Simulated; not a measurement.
**Could Ta2C exist in this structure?**

Plane-wave DFT with scalar-relativistic PAW potentials. The crystal relaxes under PBE to P-3m1 with a = 3.122 Å, c = 4.961 Å, 13.96 Å³/atom. No spin polarisation.

Space group P-3m1 (No. 164). a = 3.122 Å, b = 3.122 Å, c = 4.961 Å, α = 90.00°, β = 90.00°, γ = 120.00°
| atom | site | symmetry | x | y | z |
| --- | --- | --- | --- | --- | --- |
| Ta | 2d | 3m. | 0.3333 | 0.6667 | 0.2527 |
| C | 1a | -3m. | 0.0000 | 0.0000 | 0.0000 |

Task: Test it against the elements, against displacements at the zone centre and against strain.

Result:
- Energy over the elements: -0.617 eV/atom (PBE, standard states in the same functional, gases uncorrected)
- Optical modes at Γ: all 6 real, 124 to 645 cm⁻¹ (PBE, no gap at this level, so no LO-TO term)
- Least eigenvalue of the elastic tensor: 94 GPa (PBE, smearing 0.15 eV on a cell relaxed with it; where the run has no gap this value hangs on mesh and smearing)

It passes all three tests. So it is a local minimum against everything tried and bound against the elements. Modes at other wave vectors, other structures and decomposition into other compounds weren't tested here.

Spin-orbit coupling is left out, which matters for the bands of heavy elements.

Time and hardware: 5 timed runs behind this took 2.5 s to 8 min of wall time each (median 67 s), on one thread of Arm Neoverse V2 or Intel Xeon Platinum 8488C (Sapphire Rapids), where recorded. For example: PBE cell relaxation, 67 s; PBE elastic-constant run, 8 min. The times give a sense of scale, and aren't a controlled comparison. Some hosts were shared, so the times are rough. The program was a development build.
